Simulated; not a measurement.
# Al$_{2}$InN$_{3}$: course of a relaxation

Level of theory: DFT PBEsol, scalar-relativistic, plane waves, PAW. Run with 420 eV cutoff, 6×6×6 k-mesh, Gaussian smearing of 0.02 eV, no spin polarisation.

What was changed: strain along c alone, the other axes held, atoms relaxed: -4.0 %.

Command:

```bash
dft run input.yaml --threads 2 --pin off --max-ram 5120MiB --backend cpu --events-out ev --progress --plain --runs-dir out
```

Input:

```yaml
crystal:
  lattice:
    - [4.8785906478, -2.8054713644, 0.0]
    - [4.8785906478, 2.8054713644, 0.0]
    - [0.0, 0.0, 4.9990778161]
  atoms:
    - { symbol: Al, position: [0.0079344353, 0.335044371, 0.9903706182] }
    - { symbol: Al, position: [0.664955629, 0.9920655647, 0.9903706182] }
    - { symbol: Al, position: [0.9920655647, 0.664955629, 0.4903706182] }
    - { symbol: Al, position: [0.335044371, 0.0079344353, 0.4903706182] }
    - { symbol: In, position: [0.3220628048, 0.6779371952, 0.9830562525] }
    - { symbol: In, position: [0.6779371952, 0.3220628048, 0.4830562525] }
    - { symbol: "N", position: [0.0357820204, 0.3333543104, 0.3584748894] }
    - { symbol: "N", position: [0.6666456896, 0.9642179796, 0.3584748894] }
    - { symbol: "N", position: [0.9642179796, 0.6666456896, 0.8584748894] }
    - { symbol: "N", position: [0.3333543104, 0.0357820204, 0.8584748894] }
    - { symbol: "N", position: [0.2998021268, 0.7001978732, 0.4072527023] }
    - { symbol: "N", position: [0.7001978732, 0.2998021268, 0.9072527023] }
basis:
  ecutwfc: 420
kpoints:
  mp_grid: { grid: [6, 6, 6] }
hamiltonian:
  xc: pbesol
scf:
  occupations: { method: gaussian, width: 0.02 }
output:
  forces: true
  stress: true
  eigenvalues: true
relax:
  adjacent_minimum: "off"
  f_tol: 0.008
  max_steps: 40
```

F is the free energy.

Steps:

```tsv
step	F − F(1) (eV)	largest force component (eV/Å)
1	0.0000	0.341
2	-0.0148	0.248
3	-0.0249	0.029
4	-0.0251	0.018
5	-0.0251	0.001
```

Relaxed structure:

```yaml
crystal:
  lattice:
    - [4.87859, -2.80547, 0.00000]
    - [4.87859, 2.80547, 0.00000]
    - [0.00000, 0.00000, 4.99908]
  atoms:
    - { symbol: Al, position: [0.00792, 0.33506, 0.98872] }
    - { symbol: Al, position: [0.66494, 0.99208, 0.98872] }
    - { symbol: Al, position: [0.99208, 0.66494, 0.48872] }
    - { symbol: Al, position: [0.33506, 0.00792, 0.48872] }
    - { symbol: In, position: [0.32202, 0.67798, 0.97842] }
    - { symbol: In, position: [0.67798, 0.32202, 0.47842] }
    - { symbol: N, position: [0.03609, 0.33334, 0.36115] }
    - { symbol: N, position: [0.66666, 0.96391, 0.36115] }
    - { symbol: N, position: [0.96391, 0.66666, 0.86115] }
    - { symbol: N, position: [0.33334, 0.03609, 0.86115] }
    - { symbol: N, position: [0.29965, 0.70035, 0.40986] }
    - { symbol: N, position: [0.70035, 0.29965, 0.90986] }
```

It takes space group Cmc2_1 (No. 36, orthorhombic). The conventional cell has a = 9.757 Å, b = 5.611 Å, c = 4.999 Å, α = 90.00°, β = 90.00°, γ = 90.00°. Around Al (site symmetry 1) lie 4 N at 1.87 to 1.88 Å. In (site symmetry m) has 4 N at 2.13 to 2.16 Å as nearest neighbours. Around N (site symmetry 1) lie 3 Al at 1.87 Å and 1 In at 2.13 Å. N (site symmetry m) has 2 Al at 1.88 Å and 2 In at 2.15 to 2.16 Å as nearest neighbours.

The run converged. Time: 68 s on 2 threads of Intel(R) Xeon(R) Platinum 8375C CPU @ 2.90GHz (Ice Lake), on a shared host, peak memory 0.61 GiB.